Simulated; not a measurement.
A surface is cut from this relaxed crystal of WS₂:

```xyz
3
Lattice="1.5738 0.9086 6.3705 -1.5738 0.9086 6.3705 0.0000 -1.8173 6.3705" Properties=species:S:1:pos:R:3 pbc="T T T"
W     0.0000    0.0000   -0.0128
S     0.0000    0.0000   14.2946
S     0.0000    0.0000   11.1612
```

Miller indices refer to the conventional cell of R3m (No. 160), a = 3.148 Å, b = 3.148 Å, c = 19.111 Å, α = 90.00°, β = 90.00°, γ = 120.00°. The bulk's gap is 1.14 eV.

Consider the (001) slab of 5 planes, 9.6 Å thick with 15 Å of vacuum as cut; outer planes S (top) and S (bottom), all atoms relaxed.

The calculation used DFT PBEsol, scalar-relativistic, plane waves, PAW. Plane waves to 420 eV, a k mesh through Γ of 9×9×1 on the computed 5-atom cell and Gaussian smearing (0.05 eV); no spin polarisation. The cell repeats along c with a dipole correction in the vacuum.

The slab isn't stoichiometric (WS4), so its surface energy depends on the chemical potentials; it is given with the excess atoms taken from the element's standard state, a limit at which the compound may itself be unstable, so the figure can be too low. This cut of an insulator is polar or leaves open shells, so the slab is metallic here; real surfaces compensate by reconstruction or adsorbates.

Question: Predict the surface energy with the excess atoms taken from the elements.

Answer: 3.73 J/m².

Question: Predict the gap of the slab on the mesh.

Answer: None (metal or semimetal).

Question: Predict the work function.

Answer: 6.85 eV (top), 7.12 eV (bottom).

Question: Give the dipole of the slab along +c, per cell.

Answer: 0.01 e·Å.

Question: The top two planes lie 3.237 Å apart in the bulk. How does relaxation change this?

Answer: The spacing becomes 2.532 Å (-21.8 %).

Spin-orbit coupling is left out, which matters for the bands of heavy elements. Each cell of WS2 holds layers, and where no dispersion correction was added their binding is poorly described.

The reference crystal is a form of WS2, which isn't its usual structure.

Time and hardware: 5 of the runs behind this took 3.8 to 42 s of wall time each (median 5.2 s), on 1 to 8 threads of Arm Neoverse V2 (where recorded). Among them: PBEsol single point (5 atoms), 5.2 s on one thread; PBEsol cell relaxation (3 atoms), 30 s on 4 threads; PBEsol relaxation (5 atoms), 42 s on one thread. Launch command of the longest: `dft run input.yaml --threads 1 --pin off --max-ram 2560MiB --backend cpu --events-out ev --progress --plain --runs-dir out`. The times give a sense of scale, and aren't a controlled comparison. Some hosts were shared, so the times are rough. The program was a development build.
